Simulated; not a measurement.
# InAs (F-43m): a series of runs

Aim: see how the results for InAs move with the level of theory and the settings. Levels: r2SCAN+rVV10, PBEsol+D4, PBE. Tasks: elastic constants, band structure, single point, equation of state.

Program: an electronic-structure code. These are calculated values, not measurements. Logs are shortened: lines on timing, memory, paths and dates and some standing lists are left out, and cuts for length are marked.

**Experimental background.**

From a printed reference work, data compilation, for a bulk crystal of InAs at 4.2 K: band gap 0.418 eV (direct).

The results are compared with them further down.

### Step 1. The crystal as given

The structure is cubic, space group F-43m (No. 216). The conventional cell has a = 6.036 Å, b = 6.036 Å, c = 6.036 Å, α = 90.00°, β = 90.00°, γ = 90.00°. In (site symmetry -43m) has 4 As at 2.61 Å as nearest neighbours. Around As (site symmetry -43m) lie 4 In at 2.61 Å.

### Step 2. Elastic constants, r2SCAN+rVV10 (volume scaled by 1.15)

File input.yaml:

```yaml
crystal:
  lattice: { a: 6.32385414, b: 6.32385414, c: 6.32385414, alpha: 90.0, beta: 90.0, gamma: 90.0 }
  space_group: 216
  reduce_to_primitive: true
  atoms:
    - { symbol: In, wyckoff: "4a", position: [0.0, 0.0, 0.0] }
    - { symbol: As, wyckoff: "4c", position: [0.25, 0.25, 0.25] }
hamiltonian:
  xc: r2scan
  pseudopotentials: { kind: paw, source: dft }
  dispersion: rvv10
kpoints:
  mp_grid: { grid: [5, 5, 5] }
scf:
  occupations: { method: cold, width: 0.05 }
output:
  forces: true
  stress: true
elastic:
  mode: relaxed_ion
  stencil: two_point
```

Potentials or basis: built-in PAW earlier set.

Launch:

```sh
$ dft run input.yaml --threads 1 --pin off --max-ram 2560MiB --backend cpu --events-out ev --progress --plain --runs-dir out
```

Standard output:

```text
Warning: RAYON_NUM_THREADS=1 ignored (pool sized by the plan → 1); use --threads N
crystal.space_group: 216 is read as F-43m: the typed cell holds In4As4 (In 4a, As 4c). Least distances (Å): In–In 4.472, In–As 2.738, As–As 4.472
crystal.space_group generates its sites in this order, which a site index counts, at these fractional coordinates of the primitive cell where crystal.reduce_to_primitive is true, and else of the cell that is read (crystal.supercell repeats the list replica by replica, and crystal.defects acts on that): 0: In [0.000000, 0.000000, 0.000000]; 1: As [0.250000, 0.250000, 0.250000];
Engine: dft, aarch64-unknown-linux-gnu
Pseudopotentials: kind: paw
Pseudopotential: In, paw, valence charge 21, recommended cutoff 870 eV (meta_gga), In.paw
Pseudopotential: As, paw, valence charge 15, recommended cutoff 550 eV (normal), As.paw
Functional definition: r2SCAN+rVV10
  parameter k0 = 0.174
  parameter k1 = 0.065
  parameter a1 = 4.9479
  exchange = r2scan_x(k0 = k0, k1 = k1, a1 = a1)
  correlation = r2scan_c + rvv10(11.95, 0.0093)
Crystal: 2 atoms, lattice volume = 63.225 Å³
Basis set: ecut = 870 eV, 3695 PW (Γ), exchange–correlation on 200×200×200 points (64 copies of the dense FFT grid, shifted against one another)
Bands: 22, of which v1, the nominal top of the filled ones, is band 18 counted from 1 (17 counted from 0)
Symmetry: 24 space group operations
Space group: F-43m (ITA 216), of the structure as read, at distance tolerance 4.0e-5 Å
k-points: 10 of 125 (time reversal used)
Non-local potential: In, projectors of the file, l = 0: 3, l = 1: 3, l = 2: 2, l = 3: 2
Non-local potential: As, projectors of the file, l = 0: 2, l = 1: 2, l = 2: 3, l = 3: 1
PAW form: soft (Blöchl's): semilocal exchange-correlation on the pseudo side does not see the compensation charge
rVV10 density: all electrons in the spheres
PAW frozen core: In, regenerated for the run's functional (the file was generated under x = pbe(κ = 0.804, μ = 0.2195149727645171), c = pbe(β = 0.06672455060314922))
PAW frozen core: As, regenerated for the run's functional (the file was generated under x = pbe(κ = 0.804, μ = 0.2195149727645171), c = pbe(β = 0.06672455060314922))
PAW one-centre angular grid: In, 590 points (default); XC on 160 Gauss nodes
PAW one-centre angular grid: As, 590 points (default); XC on 160 Gauss nodes
Initial density: superposition of atomic densities (chi_scale 0.1, normalization cell, long waves kept (reshape's long-wave potential 0.00 eV rms))
Initial wavefunctions: pseudopotential atomic-orbital guess
Functional: x = r2scan, c = r2scan + rvv10(b = 11.95, C = 0.0093); τ floored in thin density (d = 2e-4 eV/Å³)
iter 1 solved again at ethr=1.19e-3 eV; its pass at ethr=3.10e-3 eV (dr2=4.28e-1 eV) is discarded
SCF iter   1: F=—  HF=-13842.945092 eV  |F-HF|=—  |Δ(HF+E_count)|=         —  Δρ=3.07e-2  dr2=4.32e-1  dr2_τ=1.79e-2  ethr=1.19e-3  ⟨swp⟩=1.0  Hψ=1233  notcnv=0
preconditioner: auto → none  [insulator: Δε(μ)=1.000 eV  Ē_g=15.093 eV  σ=0.050 eV  W_gap=0.67  n_scr=14 (ndim 8)  ℏωp=19.8 eV  f_vac=0.121  D(μ)=0.72/eV (n_scr^D=0)  ε∞_Penn≈2.7]
SCF iter   2: F=—  HF=-13842.932611 eV  |F-HF|=—  |Δ(HF+E_count)|=   1.25e-2  S|Δr|=    0.00e0  Δρ=1.36e-2  dr2=7.64e-2  dr2_τ=1.02e-2  ethr=1.19e-3  ⟨swp⟩=3.0  Hψ=422  notcnv=0
SCF iter   3: F=—  HF=-13842.940616 eV  |F-HF|=—  |Δ(HF+E_count)|=   8.01e-3  S|Δr|=    0.00e0  Δρ=4.31e-3  dr2=7.30e-3  dr2_τ=2.59e-3  ethr=2.12e-4  ⟨swp⟩=3.1  Hψ=401  notcnv=0
SCF iter   4: F=—  HF=-13842.940244 eV  |F-HF|=—  |Δ(HF+E_count)|=   3.72e-4  S|Δr|=    0.00e0  Δρ=7.05e-4  dr2=1.83e-4  dr2_τ=3.21e-5  ethr=2.03e-5  ⟨swp⟩=2.0  Hψ=398  notcnv=0
SCF iter   5: F=—  HF=-13842.940286 eV  |F-HF|=—  |Δ(HF+E_count)|=   4.19e-5  S|Δr|=    0.00e0  Δρ=2.47e-4  dr2=2.12e-5  dr2_τ=4.04e-6  ethr=5.07e-7  ⟨swp⟩=2.9  Hψ=392  notcnv=0
SCF iter   6: F=—  HF=-13842.940290 eV  |F-HF|=—  |Δ(HF+E_count)|=   3.83e-6  S|Δr|=    0.00e0  Δρ=7.56e-5  dr2=1.21e-6  dr2_τ=1.65e-7  ethr=5.90e-8  ⟨swp⟩=2.0  Hψ=361  notcnv=0
SCF iter   7: F=—  HF=-13842.940374 eV  |F-HF|=—  |Δ(HF+E_count)|=   8.38e-5  S|Δr|=    0.00e0  Δρ=8.17e-6  dr2=2.03e-8  dr2_τ=3.95e-9  ethr=3.35e-9  ⟨swp⟩=2.0  Hψ=361  notcnv=0
SCF iter   8: F=—  HF=-13842.940374 eV  |F-HF|=—  |Δ(HF+E_count)|=   2.01e-8  S|Δr|=    0.00e0  Δρ=1.47e-6  dr2=3.66e-10  dr2_τ=9.09e-11  ethr=5.64e-11  ⟨swp⟩=2.0  Hψ=311  notcnv=0
SCF iter   9: F=—  HF=-13842.940374 eV  |F-HF|=—  |Δ(HF+E_count)|=  2.53e-10  S|Δr|=    0.00e0  Δρ=1.14e-7  dr2=4.41e-12  dr2_τ=1.48e-12  ethr=1.02e-12  ⟨swp⟩=2.7  Hψ=384  notcnv=0
SCF iter  10: F=—  HF=-13842.940374 eV  |F-HF|=—  |Δ(HF+E_count)|=  1.27e-11  S|Δr|=    0.00e0  Δρ=1.95e-8  dr2=3.93e-13  dr2_τ=1.43e-14  ethr=1.23e-14 (applied; sched 1.00e-12)  ⟨swp⟩=2.3  Hψ=356  notcnv=0
SCF iter  11: F=-13842.940374 eV  HF=-13842.940374 eV  |F-HF|=3.64e-12  |Δ(HF+E_count)|=  1.82e-12  S|Δr|=    0.00e0  Δρ=6.30e-9  dr2=1.03e-14  dr2_τ=2.20e-15  ethr=1.00e-12  ⟨swp⟩=4.5  Hψ=680  notcnv=0
SCF 1 converged in 11 iterations: F = -13842.940374 eV  dr2 = 1.03e-14
rVV10 density: all electrons in the spheres
Initial density: handed on by an earlier stage of this run
Initial wavefunctions: those handed on with the density
iter 1 solved again at ethr=1.00e-12 eV; its pass at ethr=3.10e-3 eV (dr2=5.81e-13 eV) is discarded
[... 49 lines left out ...]
SCF iter   9: F=—  HF=-13842.940346 eV  |F-HF|=—  |Δ(HF+E_count)|=  3.64e-12  S|Δr|=    0.00e0  Δρ=6.66e-8  dr2=1.50e-12  dr2_τ=7.65e-14  ethr=5.33e-14 (applied; sched 1.00e-12)  ⟨swp⟩=2.0  Hψ=946  notcnv=0
SCF iter  10: F=-13842.940346 eV  HF=-13842.940346 eV  |F-HF|=3.64e-12  |Δ(HF+E_count)|=  1.82e-12  S|Δr|=    0.00e0  Δρ=8.77e-9  dr2=4.22e-14  dr2_τ=4.78e-15  ethr=1.00e-12  ⟨swp⟩=3.0  Hψ=2620  notcnv=0
SCF 5 converged in 10 iterations: F = -13842.940346 eV  dr2 = 4.22e-14
relax step   1: F+E_penalty+E_count = -13842.94034581 eV  Δ(F+E_penalty+E_count) = +0.000e0 eV  max|allowed force component| = 9.290e-3 eV/Å  Δτ_max = 0.0000 Å  (10 SCF iters, accepted)
rVV10 density: all electrons in the spheres
iter 1 solved again at ethr=3.37e-8 eV; its pass at ethr=3.10e-3 eV (dr2=1.21e-5 eV) is discarded
SCF iter   1: F=—  HF=-13842.939866 eV  |F-HF|=—  |Δ(HF+E_count)|=         —  Δρ=1.76e-4  dr2=1.21e-5  dr2_τ=2.44e-3  ethr=3.37e-8  ⟨swp⟩=1.8  Hψ=2597  notcnv=0
[... 59 lines left out ...]
relax step   2: F+E_penalty+E_count = -13842.94035646 eV  Δ(F+E_penalty+E_count) = -1.065e-5 eV  max|allowed force component| = 5.088e-5 eV/Å  Δτ_max = 0.0011 Å  (10 SCF iters, accepted)
rVV10 density: all electrons in the spheres
SCF iter   1: F=—  HF=-13842.940356 eV  |F-HF|=—  |Δ(HF+E_count)|=         —  Δρ=7.24e-7  dr2=1.94e-10  dr2_τ=3.93e-8  ethr=5.41e-12  ⟨swp⟩=6.9  Hψ=3259  notcnv=0
SCF iter   2: F=—  HF=-13842.940356 eV  |F-HF|=—  |Δ(HF+E_count)|=   6.52e-9  S|Δr|=    0.00e0  Δρ=3.18e-7  dr2=5.45e-11  dr2_τ=1.94e-11  ethr=5.38e-13 (applied; sched 1.00e-12)  ⟨swp⟩=2.0  Hψ=1297  notcnv=0
SCF iter   3: F=—  HF=-13842.940356 eV  |F-HF|=—  |Δ(HF+E_count)|=  9.09e-12  S|Δr|=    0.00e0  Δρ=2.03e-7  dr2=1.62e-11  dr2_τ=3.13e-12  ethr=1.51e-13 (applied; sched 1.00e-12)  ⟨swp⟩=1.2  Hψ=608  notcnv=0
SCF iter   4: F=—  HF=-13842.940356 eV  |F-HF|=—  |Δ(HF+E_count)|=  1.09e-11  S|Δr|=    0.00e0  Δρ=6.96e-8  dr2=9.42e-13  dr2_τ=5.46e-13  ethr=4.49e-14 (applied; sched 1.00e-12)  ⟨swp⟩=2.0  Hψ=1027  notcnv=0
SCF iter   5: F=—  HF=-13842.940356 eV  |F-HF|=—  |Δ(HF+E_count)|=  1.82e-12  S|Δr|=    0.00e0  Δρ=2.13e-8  dr2=1.35e-13  dr2_τ=2.87e-14  ethr=2.62e-15 (applied; sched 1.00e-12)  ⟨swp⟩=2.0  Hψ=838  notcnv=0
SCF iter   6: F=-13842.940356 eV  HF=-13842.940356 eV  |F-HF|=1.82e-12  |Δ(HF+E_count)|=  3.64e-12  S|Δr|=    0.00e0  Δρ=8.21e-9  dr2=2.49e-14  dr2_τ=2.74e-15  ethr=1.00e-12  ⟨swp⟩=4.0  Hψ=2109  notcnv=0
SCF 11 converged in 6 iterations: F = -13842.940356 eV  dr2 = 2.49e-14
relax step   3: F+E_penalty+E_count = -13842.94035646 eV  Δ(F+E_penalty+E_count) = -3.220e-10 eV  max|allowed force component| = 3.179e-7 eV/Å  Δτ_max = 0.0000 Å  (6 SCF iters, accepted)
rVV10 density: all electrons in the spheres
iter 1 solved again at ethr=1.00e-12 eV; its pass at ethr=3.10e-3 eV (dr2=5.25e-13 eV) is discarded
SCF iter   1: F=—  HF=-13842.940356 eV  |F-HF|=—  |Δ(HF+E_count)|=         —  Δρ=8.19e-9  dr2=2.38e-14  dr2_τ=2.82e-15  ethr=1.00e-12  ⟨swp⟩=2.0  Hψ=3040  notcnv=0
SCF iter   2: F=-13842.940356 eV  HF=-13842.940356 eV  |F-HF|=5.46e-12  |Δ(HF+E_count)|=  1.82e-12  S|Δr|=    0.00e0  Δρ=3.63e-9  dr2=2.77e-15  dr2_τ=1.89e-15  ethr=1.00e-12  ⟨swp⟩=4.4  Hψ=2106  notcnv=0
SCF 12 converged in 2 iterations: F = -13842.940356 eV  dr2 = 2.77e-15
SCF converged after 2 iterations
Stability not checked: this state was not tested for a lower state beside it, because cold or Methfessel-Paxton smearing, or corrected tetrahedra, fill the levels in a way that the test cannot read (fill_not_monotonic; see scf.lower_state_search)
Free energy (F): -13842.940374 eV
Harris-Foulkes:  -13842.940374 eV  (|F-HF|=5.46e-12)
Internal energy: -13842.940080 eV  (E = F + TS)
E sigma→0 (E₀):  -13842.940276 eV
Entropy (-TS):   -0.000294 eV (-0.147 meV/atom)
Fermi energy:    6.733761 eV
Step filling:    the computed levels leave a gap of 0.0000 eV = 0.0 smearing widths at the electron count; against every level under it full and every level over it empty, smearing changes F+E_penalty+E_count by -0.294 meV and its σ→0 estimate by -0.196 meV
--- Per-component energies (eV) ---
  E_band       = -987.047896
  E_kinetic    = 1061.047627
  E_local      = -9193.831997  (includes V_loc(G=0)·N_el)
  E_nonlocal   = 1511.025064
  E_hartree    = 3390.274030
  E_xc         = -348.841941
  E_vxc        = -444.284255  (∫ρ·V_xc dr)
  E_paw        = -6208.845550  (= ΣΔE_a)
  E_vpaw       = -737.202247  (= ΣTr[D̂ρ^β])
  E_aug_tail   = 0.000050  (compensation charges beyond the density's cutoff)
  E_vtau       = 35.649801  (kinetic-family band-sum trace: ∫τ·v_τ [+ j·A + Jᵃ·Aᵃ] dr)
  E_ewald      = -4051.687592
  E_core_change = -2.079771  (= ΣΔE_core)
  E_smearing   = -0.000294  (= −TS)
  E_closure    = -0.000000  (closes the sum)
  Σ components = -13842.940374   (vs F -13842.940374, Δ=0.00e0)
--- Forces (eV/Å), atoms counted from 1 ---
  atom   1  In    -0.00000000     0.00000000    -0.00000000
  atom   2  As     0.00000000    -0.00000000     0.00000000
  max |Σ_I F_I| component: 7.40e-17 eV/Å
--- Stress (GPa, compression-positive) ---
       -5.164282       0.000000      -0.000000
       -0.000000      -5.164282       0.000000
       -0.000000       0.000000      -5.164282
  P = ⅓ Tr σ = -5.1643 GPa (-51.643 kbar)
--- Band table (eV; the first three rows and the last of 10) ---
  k-point 0: bands = ["-111.5583", "-69.0641", "-69.0641", "-69.0641", "-28.7381", "-28.7381", "-28.7381", "-28.7316", "-28.7316", "-7.9892", "-7.9892", "-7.9892", "-7.9021", "-7.9021", "-4.7757", "6.2184", "6.7157", "6.7157", "6.7157", "10.8799", "10.8799", "10.8799"]
  k-point 1: bands = ["-111.5583", "-69.0641", "-69.0641", "-69.0641", "-28.7381", "-28.7381", "-28.7381", "-28.7316", "-28.7316", "-8.0160", "-7.9805", "-7.9805", "-7.9017", "-7.9017", "-4.4490", "3.8368", "6.3716", "6.3716", "7.9150", "11.3409", "11.3850", "11.3850"]
  k-point 2: bands = ["-111.5583", "-69.0642", "-69.0641", "-69.0641", "-28.7381", "-28.7380", "-28.7380", "-28.7315", "-28.7315", "-8.0570", "-7.9693", "-7.9693", "-7.8979", "-7.8979", "-3.7673", "1.7851", "5.9436", "5.9436", "7.7373", "11.6411", "11.6411", "13.3474"]
  k-point 9: bands = ["-111.5583", "-69.0642", "-69.0641", "-69.0641", "-28.7382", "-28.7380", "-28.7378", "-28.7316", "-28.7314", "-8.0855", "-7.9567", "-7.9440", "-7.9110", "-7.8950", "-3.3011", "1.5824", "4.1307", "4.8188", "10.2589", "10.6860", "11.8714", "14.3022"]
--- Elastic constants: 2 strain directions × 2 members + reference (group order 24) ---
  dense FFT box of the reference and of every strained cell: 50×50×50
  strains applied: 11, 23; error gains: componentwise 1.00 (the most a stress slope's error grows in a printed constant), spectral 1.73 (1 for all six strains in a standard setting)
  C = ∂σ_k/∂η_j (tension-positive GPa; Voigt order 11 22 33 23 13 12):
        51.361     24.783     24.783     -0.000      0.000      0.000
        24.783     51.361     24.783     -0.000      0.000     -0.000
        24.783     24.783     51.361     -0.000     -0.000     -0.000
         0.000     -0.000     -0.000     24.552     -0.000     -0.000
         0.000     -0.000     -0.000     -0.000     24.552      0.000
         0.000      0.000      0.000     -0.000      0.000     24.552
  reference stress σ⁰ (GPa):      5.164      5.164      5.164     -0.000      0.000      0.000
  C* (energy form; C + prestress term) asymmetry max|C*_kj − C*_jk| = 1.066e-14 GPa — a small one proves nothing (zero by symmetry where the batch's group is 432, −43m or m−3m); a large one is finite-difference/SCF noise where every solve meets its electron count
  moduli (Voigt/Reuss/Hill, GPa): K = 33.64/33.64/33.64   G = 20.05/18.34/19.19   E = 48.37   ν = 0.260
  mechanically stable: yes (min eigenvalue of sym C = 24.55 GPa)
  strain η (Voigt 11):  stress-route row diagonal C_11 = 51.36 GPa, energy-path curvature d²(F+E_count+ΔE)/dδ²/Ω₀ = 51.35 GPa
         δ    σ_11 (GPa)             F (eV)   n_scf  n_hpsi   n_pw
    -2.000e-3       5.0613      -13842.9444087      10    8189   3695   relax 0 steps, max|allowed force component| 1.39e-16 eV/Å
     2.000e-3       5.2668      -13842.9362580       7    6546   3703   relax 0 steps, max|allowed force component| 2.50e-16 eV/Å
  strain η (Voigt 23):  stress-route row diagonal C_44 = 24.55 GPa, energy-path curvature d²(F+E_count+ΔE)/dδ²/Ω₀ = 21.94 GPa
         δ    σ_23 (GPa)             F (eV)   n_scf  n_hpsi   n_pw
    -2.000e-3      -0.0491      -13842.9403565       2    5339   3696   relax 3 steps, max|allowed force component| 1.37e-5 eV/Å
     2.000e-3       0.0491      -13842.9403565       2    5342   3696   relax 3 steps, max|allowed force component| 3.18e-7 eV/Å
```

Run time: 6.7 min. Hardware: 1 thread of Arm Neoverse V1, shared host; peak memory 0.94 GiB.

What came out:

| Property | Result |
| --- | --- |
| Free energy | -13842.9404 eV |
| Pressure | -5.2 GPa |
| Band gap on the k mesh | none (metal or under the smearing width) |
| Elastic constants C11, C12, C44 | 51, 25, 25 GPa |
| Voigt bulk modulus | 34 GPa |

Elastic tensor in Voigt notation (GPa, in the Cartesian axes of the cell as first typed):
```
51 25 25  0  0  0
25 51 25  0  0  0
25 25 51  0  0  0
 0  0  0 25  0  0
 0  0  0  0 25  0
 0  0  0  0  0 25
```

Caveat: the cell is more than 3 GPa from zero pressure, which shifts response properties; elastic constants of metals need much finer meshes, so these are rough; pairwise dispersion overbinds metals, which lowers pressure and volume; the PAW data sets come from PBE, with cores solved anew for the run's functional, which leaves a small shift of forces and pressure.

[end of part 1 of 2]
